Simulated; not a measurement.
# NiTe2: compression at zero temperature

An exercise on one series of results from a longer session: the logs are not shown, and one member is left open.

The COD entry's cell or inner coordinates are ideal or old and differ from later refinements, so a difference from it is no clean test against experiment.

Program: an electronic-structure code. Level of theory: DFT PBE+D3(BJ), scalar-relativistic, plane waves, PAW. These are calculated values, not measurements.

1 further run of the same task is left out (set aside as unsound or not needed).

### The system as given

It takes space group P-3m1 (No. 164, trigonal). Conventional cell: a = 3.841 Å, b = 3.841 Å, c = 5.117 Å, α = 90.00°, β = 90.00°, γ = 120.00°. Ni (site symmetry -3m) is surrounded by 6 Te at 2.58 Å. Te (site symmetry 3m) has 3 Ni at 2.58 Å as nearest neighbours.

Structure file:

```cif
data_structure
_symmetry_space_group_name_H-M 'P-3m1'
_symmetry_Int_Tables_number 164
_cell_length_a 3.8408
_cell_length_b 3.8408
_cell_length_c 5.1168
_cell_angle_alpha 90.000
_cell_angle_beta 90.000
_cell_angle_gamma 120.000
_cell_volume 65.37
loop_
_atom_site_label
_atom_site_type_symbol
_atom_site_symmetry_multiplicity
_atom_site_Wyckoff_symbol
_atom_site_fract_x
_atom_site_fract_y
_atom_site_fract_z
_atom_site_occupancy
Ni1 Ni 1 a 0.00000 0.00000 0.00000 1
Te1 Te 2 d 0.33333 0.66667 0.25618 1
```

It is the result of an earlier relaxation at this level (volume 21.79 Å³/atom; gap on the mesh: none (metal)).

Set-up of the first run:

input.yaml

```yaml
crystal:
  lattice:
    - [3.8534878444, 0.0, 0.0]
    - [-1.9267439222, 3.3372183664, 0.0]
    - [0.0, 0.0, 5.1337052334]
  atoms:
    - { symbol: Ni, position: [0.0, 0.0, 0.0] }
    - { symbol: Te, position: [0.3333333333, 0.6666666667, 0.2561831236] }
    - { symbol: Te, position: [0.6666666667, 0.3333333333, 0.7438168764] }
basis:
  ecutwfc: 420
kpoints:
  mp_grid: { grid: [12, 12, 8] }
hamiltonian:
  xc: pbe
  dispersion: d3bj
scf:
  occupations: { method: gaussian, width: 0.1 }
output:
  forces: true
  stress: true
  eigenvalues: true
relax:
  adjacent_minimum: "off"
  f_tol: 0.008
  max_steps: 50
  cell: { stress_tol: 0.08, p_target: -1.0 }
```

Steps of the session up to this table: -1 GPa; 1 GPa; 4 GPa; Relaxing at 12 GPa; Target pressure 25 GPa; 50 GPa; 90 GPa.

One of the session's tables, all rows but one given; the rest of the session is left out.

```
P (GPa)  V (Å³/atom)  a (Å)  b (Å)  c (Å)  ΔH (eV/atom)
     -1        22.17  3.854  3.854  5.169        -0.137
      0        21.79  3.841  3.841  5.117         0.000
      1        21.48  3.829  3.829  5.076         0.135
      4        20.73  3.795  3.795  4.987         0.530
     12        19.30  3.722  3.722  4.827         1.526
     25            ?      ?      ?      ?             ?
     50        16.03  3.515  3.515  4.497         5.655
     90        14.36  3.392  3.392  4.323         9.431
```

Estimate the missing values for P (GPa) = 25.

Worked estimate for «V (Å³/atom)». A straight line through the neighbours (12, 19.30) and (50, 16.03) gives 19.30 + (16.03 − 19.30) × (25 − 12) / (50 − 12) = 18.18; a parabola fitted to 4 rows on both sides gives 18.08.

As computed: V (Å³/atom): 17.80; a (Å): 3.632; b (Å): 3.632; c (Å): 4.675; ΔH (eV/atom): 3.028. In «V (Å³/atom)» the line misses by +0.38 and the parabola by +0.28.

ΔH is E + PV over the energy at zero pressure; a, b and c are the vectors of the computed cell. 

To keep in mind: Other structures may take over in this range; these runs cannot find them. The runs treat Te without spin-orbit coupling. The final runs have no spin polarisation, so no magnetic state was tried and one may lie lower.

Timing: 8 timed runs behind this (inputs of 3 atoms) took 80 s to 2.3 min of wall time each (median 1.7 min), on one thread of Arm Neoverse V1 (where recorded). Of these: PBE+D3(BJ) cell relaxation, 1.8 min. Some hosts were shared, and the program was a development build.
